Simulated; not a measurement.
# How ScS stores the work of compression

Theory: DFT PBEsol, scalar-relativistic, plane waves, PAW. Settings: 420 eV cutoff, 14×14×14 k-mesh, Gaussian smearing of 0.10 eV, no spin polarisation.

The relaxed crystal:

```
Sc S
1.0
     0.00000    2.57360    2.57360
     2.57360    0.00000    2.57360
     2.57360    2.57360    0.00000
Sc S
1 1
Direct
  0.50000 0.50000 0.50000
  0.00000 0.00000 0.00000
```

Cell and atoms were relaxed at each target pressure within the start's symmetry (Fm-3m), at zero temperature; other phases can be more stable under pressure. H = E + PV with P the target; E is the free energy at the smearing used, whose derivative the pressure is, per atom and counted from zero pressure. The mesh named is that at zero pressure; some other pressures ran on another.

A cell with an odd number of electrons and no spin polarisation is a metal by construction and may be lower with spin.

| P (GPa) | V (Å³/atom) | E − E0 (meV) | H − H0 (meV) |
| --- | --- | --- | --- |
| 0 | 17.046 | 0.0 | 0.0 |
| 1 | 16.896 | 0.5 | 105.9 |
| 4 | 16.471 | 7.1 | 418.3 |
| 12 | 15.582 | 50.5 | 1217.6 |
| 25 | 14.504 | 172.4 | 2435.6 |
| 50 | 13.113 | 488.1 | 4580.3 |
| 90 | 11.708 | 1088.2 | 7664.8 |

Problem. Thermodynamics gives dH/dP = V along a relaxed path. Integrate V over P by the trapezoid rule and compare with the computed enthalpies.

Solution. With 1 eV/Å³ = 160.22 GPa, each step adds the mean volume times ΔP / 160.22:
```tsv
P (GPa)	∫V dP (meV)	H − H0 (meV)	difference (meV)
1	105.9	105.9	0.0
4	418.3	418.3	0.0
12	1218.6	1217.6	1.0
25	2439.2	2435.6	3.6
50	4593.8	4580.3	13.5
90	7692.2	7664.8	27.4
```

V(P) curves upward, so the trapezoid rule runs high; integrating a smooth curve through the same points puts that excess at about 25.5 meV at 90 GPa, against the 27.4 meV found.

Problem. At 90 GPa, how much of the enthalpy change is stored energy and how much is the PV term?

Solution. E rises by 1088 meV/atom and PV is 90 × 11.708 / 160.22 = 6577 meV/atom, so PV makes 86 % of ΔH. So between rival structures at high pressure a small difference in volume can outweigh the difference in energy: 1 % of this volume is worth 65.8 meV/atom at this pressure.

Problem. What bulk modulus do the lowest pressures give?

Solution. From the pressures that the runs reached, -1.06 GPa (17.214 Å³) and 0.99 GPa (16.896 Å³), B = −ΔP/Δln V = 2.05 / 0.0186 = 110 GPa, a mean over that range.

Cost: 8 of the runs behind this (inputs of 2 atoms) took 8.9 to 22 s of wall time each (median 13 s), on one thread of Intel Xeon Platinum 8259CL (Skylake/Cascade Lake), where recorded. For example: PBEsol cell relaxation, 15 s. Launch command of the longest: `dft run input.yaml --threads 1 --pin off --max-ram 1331MiB --backend cpu --events-out ev --progress --plain --runs-dir out`. Some hosts were shared, and the program was a development build.
